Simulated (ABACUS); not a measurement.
Runs of ABACUS 3.10.1 on NaFeO2. Symmetry: R-3m, No. 166, trigonal system. Conventional cell: a = 3.018 Å, b = 3.018 Å, c = 16.011 Å, α = 90.00°, β = 90.00°, γ = 120.00°. Around Fe (site symmetry -3m) lie 6 O at 2.06 Å. Na (site symmetry -3m) has 6 O at 2.35 Å as nearest neighbours. O (site symmetry 3m) is surrounded by 3 Fe at 2.06 Å and 3 Na at 2.35 Å. The cell is a database's computed one.

| level | potentials or basis | U | k mesh | cutoff (eV) | SCF threshold on the density | max SCF steps | eigensolver | mixing share | symmetry key | mesh quality | gap on the mesh (eV) | pressure (GPa) | moment (μB) | largest force (eV/Å) |
| --- | --- | --- | --- | --- | --- | --- | --- | --- | --- | --- | --- | --- | --- | --- |
| PBE+U | PseudoDojo NC SR 0.4.1 PBE standard, DZP LCAO (the cutoffs set its grid) | Fe d U = 2 eV | 5 × 5 × 5 | 1361 | 1e-06 | 120 | genelpa | 0.2 | -1 | coarse | 0.83 | 6.8 | 5.00 | 0.24 |
| PBE+U | PseudoDojo NC SR 0.4.1 PBE standard, DZP LCAO (the cutoffs set its grid) | Fe d U = 8 eV | 5 × 5 × 5 | 1361 | 1e-06 | 120 | genelpa | 0.2 | -1 | coarse | 2.84 | (c) | 5.00 | 0.28 |
| PBEsol | PseudoDojo NC SR 0.4.1 PBEsol standard, plane waves | - | 10 × 10 × 10 | 1225 | 1e-08 | 100 | dav | 0.4 | 1 | not flagged | none | -0.5 | (b) | 0.09 |
| PBE | PseudoDojo NC SR 0.4.1 PBE standard, DZP LCAO (the cutoffs set its grid) | - | 5 × 5 × 5 | 1361 | 1e-07 | 100 | genelpa | 0.4 | 1 | coarse | - | (a) | 4.91 | 0.21 |
| PBE+U | PseudoDojo NC SR 0.4.1 PBE standard, DZP LCAO (the cutoffs set its grid) | Fe d U = 4 eV | 5 × 5 × 5 | 1361 | 1e-06 | 120 | genelpa | 0.2 | -1 | coarse | 1.55 | 7.4 | 5.00 | 0.24 |
| PBE+U | PseudoDojo NC SR 0.4.1 PBE standard, DZP LCAO (the cutoffs set its grid) | Fe d U = 6 eV | 5 × 5 × 5 | 1361 | 1e-06 | 120 | genelpa | 0.2 | -1 | coarse | 2.22 | 8.1 | 5.00 | (d) |

Alike in all rows: task single point; spin collinear, ferromagnetic start; cell as given; smearing fermi-dirac 0.05 eV.

Q: Fill in the values left out.

A: (a) 5.7; (b) 4.92; (c) 8.9; (d) 0.26.

Caveats: some runs use coarse meshes; a cell with one magnetic atom can't hold antiferromagnetic order, which such compounds often take; the atomic orbitals were generated for these runs and aren't a published set (some runs); the basis of atomic orbitals isn't converged, which shifts pressures, moduli and gaps (some runs); an odd mesh through Γ misses points on the zone boundary, where band edges often lie (some runs); semilocal functionals often make such compounds metallic where correlation or magnetic order opens a gap, which also shifts bond lengths (some runs).

A gap of «none» marks a metal or a gap under the smearing width.

Wall time of the runs with 4 atoms in the input: PBE+U single point (4 runs), 77 to 93 s each on 4 MPI ranks of Intel Xeon 6975P-C (Granite Rapids); PBE single point, 96 s on 4 MPI ranks of Intel Xeon 6975P-C (Granite Rapids); PBEsol single point, 15 min on 4 MPI ranks of Intel Xeon Platinum 8259CL (Skylake/Cascade Lake). Launch command: `OMP_NUM_THREADS=1 mpirun -np 4 abacus > log`. The times give a sense of scale, and aren't a controlled comparison. The hosts were shared with other jobs.
